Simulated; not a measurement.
## SrCd: strain energy, fitted

SrCd, Pm-3m, a = 4.044 Å. The structure is a COD entry; whether it is the stable form wasn't checked. The program: r2SCAN, PAW, 500 eV, Γ-centred 14×14×14 mesh on 2 atoms, Gaussian smearing 0.10 eV; no spin polarisation. Series: uniaxial strain along a, with b, c and atoms relaxed; x is the strain in per cent. y is the free energy over the unstrained cell, V0 = 33.070 Å³/atom.

| x (%) | y (meV/atom) |
| --- | --- |
| -6.0 | ? |
| -4.0 | 4.66 |
| -2.0 | 1.10 |
| 0.0 | 0.00 |
| 2.0 | 1.32 |
| 4.0 | 5.15 |
| 6.0 | 11.24 |

Fit y = c2 x² + c3 x³ to the other rows, turn c2 into a modulus, and predict the missing energy.

Least squares on the rows shown. y = 0.3016 x² + 0.002111 x³. In eV per unit strain² c2 is 3.016; this is Young's modulus along the axis (E = ½ Y V0 ε²): 2 × 3.016 × 160.2 / (33.070) = 29 GPa. With a term in x⁴ added, the coefficient of x² becomes 0.3180, 5 % more, which shows how far this figure hangs on the form. At x = -6.0 the fit asked for gives 10.40 meV/atom. The run gave 10.79 meV/atom, so the fit is 0.39 meV/atom too low, 3.5 % of the span of the series, against an rms of 0.11 meV/atom on the fitted rows. The row lies outside the fitted range. With a term in x⁴ added, a fit to the same known rows predicts 9.60 meV/atom, further off still.

Wall-clock times with 2 atoms in the input, where recorded: r2SCAN single point, 18 s on one thread of Arm Neoverse V1; r2SCAN cell relaxation (6 runs), 83 s to 1.9 min each on one thread of AMD EPYC 7R43 (Zen 3). The times give a sense of scale, and aren't a controlled comparison. The hosts were shared, and the program was a development build.
